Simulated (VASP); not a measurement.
**SiO2 under changes of volume**

One of the cells (7.890 Å³/atom); the others are scaled copies at fixed shape and fractional positions:

```
Si O
1.0
     4.19916    0.00000    0.00000
     0.00000    4.19916    0.00000
     0.00000    0.00000    2.68481
Si O
2 4
Cartesian
  0.0000 0.0000 2.6848
  2.0996 2.0996 1.3424
  3.3843 0.8148 1.3424
  1.2848 1.2848 0.0000
  0.8148 3.3843 1.3424
  2.9144 2.9144 2.6848
```

The cell comes from a database or a generator and needn't be the stable form of this composition.

* Program: VASP 6.6.1
* Functional: PBE
* Dispersion: D3(BJ)
* Potentials or basis: VASP PAW PBE potentials, release 64 (Si, O)
* Cutoff: 520 eV
* k mesh: 6 × 6 × 8
* Occupations: gaussian, width 0.02 eV
* Spin: no spin polarisation

```csv
volume (Å³/atom),energy over the lowest point (meV/atom),pressure (GPa),gap on the mesh (eV),largest force (eV/Å)
7.575,14.80,14.4,6.04,0.284
7.732,3.98,7.0,5.66,0.139
7.890,0.00,0.4,5.30,0.004
8.048,2.21,-5.5,4.95,0.122
8.206,?,?,?,?
```

What does the run at 8.206 Å³/atom give?

Energy over the lowest point 9.99 meV/atom; pressure -10.9 GPa; gap on the mesh 4.62 eV; largest force 0.239 eV/Å.

Worked out: A Birch-Murnaghan fit of order 2 (a polynomial in V^(-2/3)) to the other rows has its minimum at 7.91 Å³/atom with B0 = V·E''(V) = 312 GPa at fixed shape and positions, which overstates the stiffness. It gives 10.08 meV/atom at 8.206 Å³/atom, against the run's 9.99, and -dE/dV = -10.7 GPa, against -10.9. A straight line through the other rows of the gap, of slope -18 eV per unit of ln V (its deformation potential), extrapolates to 4.60 eV, against the run's 4.62.

Energies are extrapolated to zero smearing.

A mesh can miss the band edges.

Run times: 5 timed runs behind this (PBE+D3(BJ) equation of state; inputs of 6 atoms) took 25 to 30 s of wall time each (median 27 s), on 2 MPI ranks of Intel Xeon Platinum 8375C (Ice Lake). Launch command: `mpirun -np 2 vasp_std > vasp.out`. The hosts were shared, so the times are rough.
